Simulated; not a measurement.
# TaC (110): what the settings of a slab run do

Aim: change the settings of a slab run of TaC (110), some on purpose to poor values, and see what happens to convergence, surface energy and work function.

Program: an electronic-structure code. Level of theory: DFT PBEsol, scalar-relativistic, plane waves, PAW. These are calculated values, not measurements.

## Step 1: The system as given

The structure is orthorhombic, space group Pmmm (No. 47). Conventional cell: a = 3.139 Å, b = 4.440 Å, c = 24.418 Å, α = 90.00°, β = 90.00°, γ = 90.00°. Around Ta (site symmetry mm2) lie 4 C at 2.22 Å. C (site symmetry mm2) is surrounded by 4 Ta at 2.22 Å. Ta (site symmetry mm2) is surrounded by 6 C at 2.22 Å. Around C (site symmetry mm2) lie 6 Ta at 2.22 Å. Ta (site symmetry mmm) is surrounded by 6 C at 2.22 Å. Around C (site symmetry mmm) lie 6 Ta at 2.22 Å.

As a file:

```cif
data_structure
_symmetry_space_group_name_H-M 'P 1'
_symmetry_Int_Tables_number 1
_cell_length_a 3.1393
_cell_length_b 4.4396
_cell_length_c 24.4179
_cell_angle_alpha 90.000
_cell_angle_beta 90.000
_cell_angle_gamma 90.000
_cell_volume 340.32
loop_
_atom_site_label
_atom_site_type_symbol
_atom_site_fract_x
_atom_site_fract_y
_atom_site_fract_z
_atom_site_occupancy
Ta1 Ta 0.50000 0.50000 0.30715 1
C1 C 0.50000 0.00000 0.30715 1
Ta2 Ta 0.00000 0.00000 0.37143 1
C2 C 0.00000 0.50000 0.37143 1
Ta3 Ta 0.50000 0.50000 0.43572 1
C3 C 0.50000 0.00000 0.43572 1
Ta4 Ta 0.00000 0.00000 0.50000 1
C4 C 0.00000 0.50000 0.50000 1
Ta5 Ta 0.50000 0.50000 0.56428 1
C5 C 0.50000 0.00000 0.56428 1
Ta6 Ta 0.00000 0.00000 0.62857 1
C6 C 0.00000 0.50000 0.62857 1
Ta7 Ta 0.50000 0.50000 0.69285 1
C7 C 0.50000 0.00000 0.69285 1
```

It is a (110) slab, 9.4 Å thick as cut, with 15 Å of vacuum; its outer planes are TaC (top) and TaC (bottom), with the atoms at the bulk's places. The base run, made before with the input below, converged in 9 cycles: energy -70374.7640 eV, largest force 3.068 eV/Å, work function 4.11 eV.

File input.yaml:

```yaml
crystal:
  lattice:
    - [3.1393031999, 0.0, 0.0]
    - [0.0, 4.4396451617, 0.0]
    - [0.0, 0.0, 24.4179095998]
  atoms:
    - { symbol: Ta, position: [0.5, 0.5, 0.3071515999] }
    - { symbol: C, position: [0.5, 0.0, 0.3071515999] }
    - { symbol: Ta, position: [0.0, 0.0, 0.3714343999] }
    - { symbol: C, position: [0.0, 0.5, 0.3714343999] }
    - { symbol: Ta, position: [0.5, 0.5, 0.4357172] }
    - { symbol: C, position: [0.5, 0.0, 0.4357172] }
    - { symbol: Ta, position: [0.0, 0.0, 0.5] }
    - { symbol: C, position: [0.0, 0.5, 0.5] }
    - { symbol: Ta, position: [0.5, 0.5, 0.5642828] }
    - { symbol: C, position: [0.5, 0.0, 0.5642828] }
    - { symbol: Ta, position: [0.0, 0.0, 0.6285656001] }
    - { symbol: C, position: [0.0, 0.5, 0.6285656001] }
    - { symbol: Ta, position: [0.5, 0.5, 0.6928484001] }
    - { symbol: C, position: [0.5, 0.0, 0.6928484001] }
basis:
  ecutwfc: 420
kpoints:
  mp_grid: { grid: [11, 8, 1] }
hamiltonian:
  xc: pbesol
scf:
  occupations: { method: gaussian, width: 0.1 }
output:
  forces: true
  eigenvalues: true
  write_density: true
  write_potential: true
  elf: true
  volumetric_format: npy
efield:
  axis: 3
  dipole_correction: true
  ramp_width: 0.04
```

## Step 2: Setting: mixing β = 0.9

The cell repeats along c, and a dipole correction in the vacuum removes the field between the copies.

Changes to input.yaml since step 1:

```diff
@@ -28,9 +28,8 @@
   occupations: { method: gaussian, width: 0.1 }
+  mixing: { beta: 0.9 }
+  max_iter: 58
 output:
   forces: true
+  stress: true
   eigenvalues: true
-  write_density: true
-  write_potential: true
-  elf: true
-  volumetric_format: npy
 efield:
```

The run is started by

```
$ dft run input.yaml --threads 2 --pin off --max-ram 5632MiB --backend cpu --events-out ev --progress --plain --runs-dir out
```

The program printed, cut to the lines that bear on the results:

```text
[...]
SCF converged after 9 iterations
Free energy (F): -70374.778116 eV
[...]
E sigma→0 (E₀):  -70374.763973 eV
Entropy (-TS):   -0.028285 eV (-2.020 meV/atom)
Fermi energy:    6.712667 eV
Dipole field:    D = -0.000001 V/Å  (p = -0.000001 e·Å, saw-weighted, corrected)
Work function:   Φ+ = 4.1123 eV   Φ− = 4.1123 eV
Levels:          The Fermi level and band energies are counted from a zero that moves with the ramp; work functions are not
[...]
--- Forces (eV/Å), atoms counted from 1 ---
  atom   1  Ta     0.00000000     0.00000000     3.06762788
  atom   2  C      0.00000000     0.00000000    -0.28498138
  atom   3  Ta     0.00000000     0.00000000    -1.09527678
  atom   4  C      0.00000000     0.00000000    -1.42806383
  atom   5  Ta     0.00000000     0.00000000    -0.53821694
  atom   6  C      0.00000000     0.00000000     0.01743923
  atom   7  Ta     0.00000000     0.00000000     0.00000107
  atom   8  C      0.00000000     0.00000000     0.00000078
[...]
--- Stress (GPa, compression-positive) ---
       -2.107720       0.000000       0.000000
        0.000000      -6.568793       0.000000
        0.000000       0.000000      -4.109823
  P = ⅓ Tr σ = -4.2621 GPa (-42.621 kbar)
--- Band table (eV; the first three rows and the last of 30) ---
[...]
```

Wall time 43 s (2 threads of Arm Neoverse V1, shared host); peak memory 0.89 GiB.

Read from this run: work function 4.11 eV.

## Step 3: Changed: n_extra_bands = 0

Changes to input.yaml since step 2:

```diff
@@ -28,4 +28,3 @@
   occupations: { method: gaussian, width: 0.1 }
-  mixing: { beta: 0.9 }
-  max_iter: 58
+  n_extra_bands: 0
 output:
```

The run is started by

```
$ dft run input.yaml --threads 2 --pin off --max-ram 5632MiB --backend cpu --events-out ev --progress --plain --runs-dir out
```

The program printed:

```text
Error: inconsistent input (scf.n_extra_bands, scf.occupations.method): n_bands = 60 leaves no empty band above the 60 bands per channel that the deck's 119 electrons occupy, and the occupations search for the Fermi level (a smearing at a finite width, or tetrahedra): a level found among occupied bands alone can fill a metal as an insulator; raise scf.n_extra_bands until at least 61 bands are solved (omitted, it auto-derives to 74) (see scf.n_extra_bands in the input reference)
```

Run time: 0.14 s. Hardware: 2 threads of Arm Neoverse V1, shared host; peak memory 0.085 GiB.

The input was turned down before any cycle.

## Step 4: Setting: no preconditioner, β = 0.7

Changes to input.yaml since step 3:

```diff
@@ -28,3 +28,4 @@
   occupations: { method: gaussian, width: 0.1 }
-  n_extra_bands: 0
+  mixing: { preconditioner: none, beta: 0.7 }
+  max_iter: 53
 output:
```

The run is started by

```
$ dft run input.yaml --threads 2 --pin off --max-ram 5632MiB --backend cpu --events-out ev --progress --plain --runs-dir out
```

The program printed, cut to the lines that bear on the results:

```text
Warning: RAYON_NUM_THREADS=2 ignored (pool sized by the plan → 2); use --threads N
[...]
Pseudopotentials: kind: paw
Pseudopotential: Ta, paw, valence charge 13, recommended cutoff 420 eV (normal), Ta.paw
Pseudopotential: C, paw, valence charge 4, recommended cutoff 420 eV (normal), C.paw
Functional definition: PBEsol
[...]
Crystal: 14 atoms, lattice volume = 340.322 Å³
Basis set: ecut = 420 eV, 6677 PW (Γ), exchange–correlation on 48×60×360 points (8 copies of the dense FFT grid, shifted against one another)
Bands: 74, of which v1, the nominal top of the filled ones, is band 60 counted from 1 (59 counted from 0)
Symmetry: 4 space group operations
k-points: 30 of 88
[...]
SCF iter   1: F=—  HF=-70374.847629 eV  |F-HF|=—  |Δ(HF+E_count)|=         —  Δρ=8.24e-3  dr2=6.30e-1  ethr=1.77e-3  p=0.000 e·Å  D=1.13e-13 V/Å  ΔV_dip=-0.00 eV  dr2_dipole=2.01e-5  V_vac-E_F(+/−)=4.27/4.27 eV  ⟨swp⟩=8.6  Hψ=11014  notcnv=0
[...]
Fermi energy:    6.712768 eV
Dipole field:    D = 0.000173 V/Å  (p = 0.000326 e·Å, saw-weighted, corrected)
Work function:   Φ+ = 4.1100 eV   Φ− = 4.1142 eV
Levels:          The Fermi level and band energies are counted from a zero that moves with the ramp; work functions are not
[...]
--- Forces (eV/Å), atoms counted from 1 ---
  atom   1  Ta     0.00000000     0.00000000     3.06767358
  atom   2  C      0.00000000     0.00000000    -0.28503422
  atom   3  Ta     0.00000000     0.00000000    -1.09524927
  atom   4  C      0.00000000     0.00000000    -1.42798900
  atom   5  Ta     0.00000000     0.00000000    -0.53817564
  atom   6  C      0.00000000     0.00000000     0.01743110
  atom   7  Ta     0.00000000     0.00000000    -0.00005446
  atom   8  C      0.00000000     0.00000000    -0.00004352
[...]
--- Stress (GPa, compression-positive) ---
       -2.107749       0.000000       0.000000
        0.000000      -6.568766       0.000000
        0.000000       0.000000      -4.109734
  P = ⅓ Tr σ = -4.2621 GPa (-42.621 kbar)
--- Band table (eV; the first three rows and the last of 30) ---
[...]
```

Wall time 68 s (2 threads of Arm Neoverse V1, shared host); peak memory 0.88 GiB.

This gives work function 4.11 eV.

## Step 5: Setting: field of 0.6 V/Å along c

Changes to input.yaml since step 4:

```diff
@@ -28,4 +28,3 @@
   occupations: { method: gaussian, width: 0.1 }
-  mixing: { preconditioner: none, beta: 0.7 }
-  max_iter: 53
+  max_iter: 52
 output:
@@ -38 +37,2 @@
   ramp_width: 0.04
+  amplitude: 0.6
```

The run is started by

```
$ dft run input.yaml --threads 2 --pin off --max-ram 5632MiB --backend cpu --events-out ev --progress --plain --runs-dir out
```

The program printed, cut to the lines that bear on the results:

```text
[...]
SCF converged after 16 iterations
Free energy (F): -70374.962735 eV
[...]
E sigma→0 (E₀):  -70374.948798 eV
Entropy (-TS):   -0.027873 eV (-1.991 meV/atom)
Fermi energy:    6.673444 eV
Dipole field:    D = 0.327448 V/Å  (p = 0.615844 e·Å, saw-weighted, corrected)
Work function:   not extracted (applied field tilts the vacuum); planar V_es + V_field profile in the machine report
Levels:          The Fermi level and band energies are counted from a zero that moves with the ramp; work functions are not
[...]
--- Forces (eV/Å), atoms counted from 1 ---
  atom   1  Ta     0.00000000     0.00000000     3.05668557
  atom   2  C      0.00000000     0.00000000    -0.34377432
  atom   3  Ta     0.00000000     0.00000000    -1.06491979
  atom   4  C      0.00000000     0.00000000    -1.41039346
  atom   5  Ta     0.00000000     0.00000000    -0.53605117
  atom   6  C      0.00000000     0.00000000     0.03223443
  atom   7  Ta     0.00000000     0.00000000    -0.02659825
  atom   8  C      0.00000000     0.00000000     0.00324266
[...]
--- Stress (GPa, compression-positive) ---
       -2.025256       0.000000       0.000000
        0.000000      -6.496240       0.000000
        0.000000       0.000000      -4.038411
  P = ⅓ Tr σ = -4.1866 GPa (-41.866 kbar)
--- Band table (eV; the first three rows and the last of 30) ---
[...]
```

It took 91 s on 2 threads of Arm Neoverse V1, shared host; peak memory 0.89 GiB.

## Step 6: Setting: dipole ramp at c = 0.733

Changes to input.yaml since step 5:

```diff
@@ -28,3 +28,3 @@
   occupations: { method: gaussian, width: 0.1 }
-  max_iter: 52
+  max_iter: 100
 output:
@@ -37,2 +37,2 @@
   ramp_width: 0.04
-  amplitude: 0.6
+  ramp_position: 0.733
```

The run is started by

```
$ dft run input.yaml --threads 2 --pin off --max-ram 5632MiB --backend cpu --events-out ev --progress --plain --runs-dir out
```

The program printed:

```text
Warning: RAYON_NUM_THREADS=2 ignored (pool sized by the plan → 2); use --threads N
Engine: dft, aarch64-unknown-linux-gnu
[... 4 set-up lines as earlier in the session ...]
  exchange = pbesol_x
  correlation = pbesol_c
Crystal: 14 atoms, lattice volume = 340.322 Å³
Basis set: ecut = 420 eV, 6677 PW (Γ), exchange–correlation on 48×60×360 points (8 copies of the dense FFT grid, shifted against one another)
Bands: 74, of which v1, the nominal top of the filled ones, is band 60 counted from 1 (59 counted from 0)
[... 1 set-up line as earlier in the session ...]
k-points: 30 of 88
Non-local potential: Ta, projectors of the file, l = 0: 3, l = 1: 2, l = 2: 2, l = 3: 1
Non-local potential: C, projectors of the file, l = 0: 2, l = 1: 2, l = 2: 1
PAW form: soft (Blöchl's): semilocal exchange-correlation on the pseudo side does not see the compensation charge
PAW frozen core: Ta, regenerated for the run's functional, and the local potential with it (the file was generated under x = pbe(κ = 0.804, μ = 0.2195149727645171), c = pbe(β = 0.06672455060314922))
PAW frozen core: C, regenerated for the run's functional, and the local potential with it (the file was generated under x = pbe(κ = 0.804, μ = 0.2195149727645171), c = pbe(β = 0.06672455060314922))
PAW one-centre angular grid: Ta, 590 points (default); XC on 64 Gauss nodes
PAW one-centre angular grid: C, 110 points (default); XC on 64 Gauss nodes
Initial density: superposition of atomic densities (neutral atoms: chi_scale 0, normalization atom), corrected by the library's trained network
Initial wavefunctions: pseudopotential atomic-orbital guess
Functional: x = pbesol(κ = 0.804, μ = 0.12345679012345678), c = pbesol(β = 0.046)
SCF iter   1: F=—  HF=-70751.385223 eV  |F-HF|=—  |Δ(HF+E_count)|=         —  Δρ=3.10e-1  dr2=1.54e4  ethr=1.77e-3  p=6.589 e·Å  D=3.50e0 V/Å  ΔV_dip=-85.54 eV  dr2_dipole=9.11e3  V_vac-E_F(+/−)=-26.25/66.47 eV  ⟨swp⟩=31.7  Hψ=33450  notcnv=0  defer=47
efield: sawtooth ramp at fractional position 0.7330 (set: `efield.ramp_position`, or a place that a band, a saddle search or an elastic batch's reference lends), width 0.0400; the density the first Hamiltonian is built on has a dipole p = 6.589 e·Å; the dipole correction subtracts the counter field D = 3.50e0 V/Å, which shifts the + side's vacuum level by -85.54 eV against the − side's; the planar-averaged density in the ramp window peaks in size at 9.4e-1 e/Å³
preconditioner: auto → LDOS  [metal: Δε(μ)=0.065 eV  Ē_g=13.446 eV  σ=0.100 eV  W_gap=0.33  n_scr=60 (ndim 8)  ℏωp=17.4 eV  f_vac=0.471  D(μ)=3.52/eV (n_scr^D=10)  β→1.0]
SCF iter   2: F=—  HF=-89322.816376 eV  |F-HF|=—  |Δ(HF+E_count)|=    1.86e4  Δρ=1.06e0  dr2=2.02e5  ethr=1.77e-3  p=-14.203 e·Å  D=-7.55e0 V/Å  ΔV_dip=184.39 eV  dr2_dipole=1.80e5  V_vac-E_F(+/−)=203.44/26.84 eV  ⟨swp⟩=46.0  Hψ=114887  notcnv=189  defer=391  recentre
SCF iter   3: F=—  HF=-70652.944349 eV  |F-HF|=—  |Δ(HF+E_count)|=    1.87e4  Δρ=2.82e-1  dr2=8.18e3  ethr=1.77e-3  p=2.884 e·Å  D=1.53e0 V/Å  ΔV_dip=-37.44 eV  dr2_dipole=2.27e3  V_vac-E_F(+/−)=4.53/50.24 eV  ⟨swp⟩=31.0  Hψ=71547  notcnv=0  defer=306
SCF iter   4: F=—  HF=-70432.154215 eV  |F-HF|=—  |Δ(HF+E_count)|=    2.21e2  Δρ=1.18e-1  dr2=1.79e3  ethr=1.77e-3  p=5.293 e·Å  D=2.81e0 V/Å  ΔV_dip=-68.72 eV  dr2_dipole=7.07e2  V_vac-E_F(+/−)=-5.98/71.68 eV  ⟨swp⟩=24.0  Hψ=30452  notcnv=0  defer=328
SCF iter   5: F=—  HF=-70391.707934 eV  |F-HF|=—  |Δ(HF+E_count)|=    4.04e1  Δρ=5.52e-2  dr2=9.54e1  ethr=1.77e-3  p=4.854 e·Å  D=2.58e0 V/Å  ΔV_dip=-63.02 eV  dr2_dipole=1.20e-2  V_vac-E_F(+/−)=-11.14/60.29 eV  ⟨swp⟩=18.0  Hψ=18564  notcnv=0  defer=323
SCF iter   6: F=—  HF=-70386.604187 eV  |F-HF|=—  |Δ(HF+E_count)|=    5.10e0  Δρ=4.66e-2  dr2=1.31e2  ethr=1.77e-3  p=4.325 e·Å  D=2.30e0 V/Å  ΔV_dip=-56.15 eV  dr2_dipole=2.39e1  V_vac-E_F(+/−)=-11.14/53.00 eV  ⟨swp⟩=11.0  Hψ=8921  notcnv=0  defer=339
SCF iter   7: F=—  HF=-70376.816296 eV  |F-HF|=—  |Δ(HF+E_count)|=    9.79e0  Δρ=3.05e-2  dr2=5.28e1  ethr=1.77e-3  p=3.058 e·Å  D=1.63e0 V/Å  ΔV_dip=-39.70 eV  dr2_dipole=1.02e1  V_vac-E_F(+/−)=-11.50/35.79 eV  ⟨swp⟩=10.0  Hψ=8408  notcnv=0  defer=285
SCF iter   8: F=—  HF=-70374.319435 eV  |F-HF|=—  |Δ(HF+E_count)|=    2.50e0  Δρ=1.93e-2  dr2=1.72e1  ethr=1.77e-3  p=2.622 e·Å  D=1.39e0 V/Å  ΔV_dip=-34.04 eV  dr2_dipole=1.96e0  V_vac-E_F(+/−)=-11.67/30.11 eV  ⟨swp⟩=9.2  Hψ=6413  notcnv=0  defer=251
SCF iter   9: F=—  HF=-70372.726450 eV  |F-HF|=—  |Δ(HF+E_count)|=    1.59e0  Δρ=9.19e-3  dr2=2.25e0  ethr=1.77e-3  p=1.944 e·Å  D=1.03e0 V/Å  ΔV_dip=-25.25 eV  dr2_dipole=3.33e-1  V_vac-E_F(+/−)=-11.54/21.90 eV  ⟨swp⟩=9.4  Hψ=6373  notcnv=0  defer=231
SCF iter  10: F=—  HF=-70372.608350 eV  |F-HF|=—  |Δ(HF+E_count)|=   1.18e-1  Δρ=7.56e-3  dr2=1.25e0  ethr=1.77e-3  p=1.625 e·Å  D=8.64e-1 V/Å  ΔV_dip=-21.10 eV  dr2_dipole=2.47e-1  V_vac-E_F(+/−)=-11.55/17.80 eV  ⟨swp⟩=6.8  Hψ=4522  notcnv=0  defer=228
SCF iter  11: F=—  HF=-70372.545865 eV  |F-HF|=—  |Δ(HF+E_count)|=   6.25e-2  Δρ=2.97e-3  dr2=2.37e-1  ethr=1.05e-3  p=1.765 e·Å  D=9.38e-1 V/Å  ΔV_dip=-22.91 eV  dr2_dipole=1.84e-1  V_vac-E_F(+/−)=-11.63/19.68 eV  ⟨swp⟩=6.6  Hψ=3902  notcnv=0  defer=207
SCF iter  12: F=—  HF=-70372.529090 eV  |F-HF|=—  |Δ(HF+E_count)|=   1.68e-2  Δρ=1.09e-3  dr2=1.34e-2  ethr=1.99e-4  p=1.676 e·Å  D=8.91e-1 V/Å  ΔV_dip=-21.76 eV  dr2_dipole=5.06e-4  V_vac-E_F(+/−)=-11.58/18.62 eV  ⟨swp⟩=4.8  Hψ=4044  notcnv=0  defer=181
SCF iter  13: F=—  HF=-70372.528719 eV  |F-HF|=—  |Δ(HF+E_count)|=   3.72e-4  Δρ=4.11e-4  dr2=7.96e-4  ethr=1.12e-5  p=1.666 e·Å  D=8.86e-1 V/Å  ΔV_dip=-21.63 eV  dr2_dipole=1.04e-4  V_vac-E_F(+/−)=-11.58/18.50 eV  ⟨swp⟩=3.4  Hψ=4150  notcnv=0  defer=177
SCF iter  14: F=—  HF=-70372.528727 eV  |F-HF|=—  |Δ(HF+E_count)|=   8.56e-6  Δρ=1.43e-4  dr2=1.24e-4  ethr=6.69e-7  p=1.666 e·Å  D=8.86e-1 V/Å  ΔV_dip=-21.62 eV  dr2_dipole=7.43e-5  V_vac-E_F(+/−)=-11.58/18.49 eV  ⟨swp⟩=3.5  Hψ=4601  notcnv=0  defer=173
SCF iter  15: F=—  HF=-70372.528714 eV  |F-HF|=—  |Δ(HF+E_count)|=   1.31e-5  Δρ=5.83e-5  dr2=2.44e-5  ethr=1.05e-7  p=1.664 e·Å  D=8.85e-1 V/Å  ΔV_dip=-21.60 eV  dr2_dipole=2.61e-5  V_vac-E_F(+/−)=-11.58/18.48 eV  ⟨swp⟩=3.4  Hψ=4330  notcnv=0  defer=171
SCF iter  16: F=—  HF=-70372.529002 eV  |F-HF|=—  |Δ(HF+E_count)|=   2.88e-4  Δρ=2.21e-5  dr2=2.84e-6  ethr=2.05e-8  p=1.663 e·Å  D=8.84e-1 V/Å  ΔV_dip=-21.59 eV  dr2_dipole=1.24e-6  V_vac-E_F(+/−)=-11.58/18.47 eV  ⟨swp⟩=3.1  Hψ=4264  notcnv=0  defer=171
SCF iter  17: F=—  HF=-70372.529004 eV  |F-HF|=—  |Δ(HF+E_count)|=   1.25e-6  Δρ=9.46e-6  dr2=5.31e-7  ethr=2.39e-9  p=1.663 e·Å  D=8.84e-1 V/Å  ΔV_dip=-21.59 eV  dr2_dipole=5.85e-9  V_vac-E_F(+/−)=-11.58/18.46 eV  ⟨swp⟩=3.1  Hψ=4386  notcnv=0  defer=169
```

Wall time 3.8 min (2 threads of Arm Neoverse V1, shared host).

It was stopped at the time limit.

## Step 7: Try: dipole ramp at c = 0.643

Changes to input.yaml since step 6:

```diff
@@ -28,3 +28,3 @@
   occupations: { method: gaussian, width: 0.1 }
-  max_iter: 100
+  max_iter: 85
 output:
@@ -37,2 +37,2 @@
   ramp_width: 0.04
-  ramp_position: 0.733
+  ramp_position: 0.643
```

The run is started by

```
$ dft run input.yaml --threads 2 --pin off --max-ram 5632MiB --backend cpu --events-out ev --progress --plain --runs-dir out
```

The program printed:

```text
Warning: RAYON_NUM_THREADS=2 ignored (pool sized by the plan → 2); use --threads N
[... 7 set-up lines as earlier in the session ...]
Crystal: 14 atoms, lattice volume = 340.322 Å³
Basis set: ecut = 420 eV, 6677 PW (Γ), exchange–correlation on 48×60×360 points (8 copies of the dense FFT grid, shifted against one another)
Bands: 74, of which v1, the nominal top of the filled ones, is band 60 counted from 1 (59 counted from 0)
[... 1 set-up line as earlier in the session ...]
k-points: 30 of 88
[... 10 set-up lines as earlier in the session ...]
Error: efield: ion 12 (Ta) at fractional coordinate 0.6928 along the field axis lies inside the sawtooth ramp with 2 of the planes that the density is read on at each end, [0.6319, 0.6941] — the ramp must sit in vacuum (an ion there feels the fictitious reversed slope); set or move the ramp (efield.ramp_position / ramp_width) or move the geometry
```

Run time: 0.47 s. Hardware: 2 threads of Arm Neoverse V1, shared host; peak memory 0.49 GiB.

The program refused the input.

## Step 8: Try: k mesh 5×4×1

Changes to input.yaml since step 7:

```diff
@@ -23,3 +23,3 @@
 kpoints:
-  mp_grid: { grid: [11, 8, 1] }
+  mp_grid: { grid: [5, 4, 1] }
 hamiltonian:
@@ -28,3 +28,2 @@
   occupations: { method: gaussian, width: 0.1 }
-  max_iter: 85
 output:
@@ -37,2 +36 @@
   ramp_width: 0.04
-  ramp_position: 0.643
```

The run is started by

```
$ dft run input.yaml --threads 2 --pin off --max-ram 5632MiB --backend cpu --events-out ev --progress --plain --runs-dir out
```

The program printed, cut to the lines that bear on the results:

```text
Warning: RAYON_NUM_THREADS=2 ignored (pool sized by the plan → 2); use --threads N
[...]
[... 4 set-up lines as earlier in the session ...]
[...]
Crystal: 14 atoms, lattice volume = 340.322 Å³
Basis set: ecut = 420 eV, 6677 PW (Γ), exchange–correlation on 48×60×360 points (8 copies of the dense FFT grid, shifted against one another)
Bands: 74, of which v1, the nominal top of the filled ones, is band 60 counted from 1 (59 counted from 0)
[... 1 set-up line as earlier in the session ...]
k-points: 9 of 20
[...]
SCF iter   1: F=—  HF=-70374.877762 eV  |F-HF|=—  |Δ(HF+E_count)|=         —  Δρ=8.50e-3  dr2=3.91e-1  ethr=1.77e-3  p=0.000 e·Å  D=1.13e-13 V/Å  ΔV_dip=-0.00 eV  dr2_dipole=5.97e-5  V_vac-E_F(+/−)=4.25/4.25 eV  ⟨swp⟩=8.3  Hψ=3256  notcnv=0
[...]
Fermi energy:    6.788586 eV
Dipole field:    D = 0.000005 V/Å  (p = 0.000010 e·Å, saw-weighted, corrected)
Work function:   Φ+ = 3.9507 eV   Φ− = 3.9508 eV
Levels:          The Fermi level and band energies are counted from a zero that moves with the ramp; work functions are not
[...]
--- Forces (eV/Å), atoms counted from 1 ---
  atom   1  Ta     0.00000000     0.00000000     3.07381610
  atom   2  C      0.00000000     0.00000000    -0.24887018
  atom   3  Ta     0.00000000     0.00000000    -1.21179814
  atom   4  C      0.00000000     0.00000000    -1.35387775
  atom   5  Ta     0.00000000     0.00000000    -0.47801293
  atom   6  C      0.00000000     0.00000000     0.07696860
  atom   7  Ta     0.00000000     0.00000000    -0.00000006
  atom   8  C      0.00000000     0.00000000     0.00000044
[...]
--- Stress (GPa, compression-positive) ---
       -2.915072       0.000000       0.000000
        0.000000      -5.643817       0.000000
        0.000000       0.000000      -4.349986
  P = ⅓ Tr σ = -4.3030 GPa (-43.030 kbar)
--- Band table (eV; the first three rows and the last of 9) ---
[...]
```

It took 13 s on 2 threads of Arm Neoverse V1, shared host; peak memory 0.65 GiB.

This gives work function 3.95 eV.

(Continued in part 2 of 2.)
